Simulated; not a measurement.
# TaF3 under changes of volume

One of the cells (14.843 Å³/atom); the others are scaled copies at fixed shape and fractional positions:

```xyz
4
Lattice="3.9012 0.0000 0.0000 0.0000 3.9012 0.0000 0.0000 0.0000 3.9012" Properties=species:S:1:pos:R:3 pbc="T T T"
Ta    0.0000    0.0000    0.0000
F     0.0000    0.0000    1.9506
F     0.0000    1.9506    0.0000
F     1.9506    0.0000    0.0000
```

| Item | Value |
| --- | --- |
| Program | unnamed code |
| Functional | PBEsol |
| Potentials or basis | built-in PAW |
| Cutoff | 420 eV (not typed: the program's choice for these potentials) |
| k mesh | 7 × 7 × 7 |
| Occupations | fermi-dirac, width 0.05 eV |
| Spin | no spin polarisation |

```tsv
volume (Å³/atom)	energy over the lowest point (meV/atom)	pressure (GPa)
13.953	234.82	34.5
14.250	?	?
14.547	125.60	24.8
14.843	83.60	20.6
15.140	49.07	16.7
15.437	21.52	13.3
15.734	0.00	10.1
```

Problem. What does the run at 14.250 Å³/atom give?

Solution. Energy over the lowest point 175.83 meV/atom; pressure 29.4 GPa.

Worked out: A Birch-Murnaghan fit of order 3 (a polynomial in V^(-2/3)) to the other rows has no minimum within the range. It gives 175.72 meV/atom at 14.250 Å³/atom, against the run's 175.83, and -dE/dV = 29.4 GPa, against 29.4.

Energies are extrapolated to zero smearing.

Caveats: the PAW data sets come from PBE, with cores solved anew for the run's functional, which leaves a small shift of forces and pressure.

Time and hardware: 7 timed runs behind this (PBEsol single point; inputs of 4 atoms) took 1.7 to 4.6 s of wall time each (median 2.8 s), on one thread of Intel Xeon at 2.3 GHz. Launch command: `dft run input.yaml --threads 1 --pin off --max-ram 3584MiB --backend cpu --events-out ev --progress --plain --runs-dir out`. The hosts were shared with other jobs. The program was a development build.
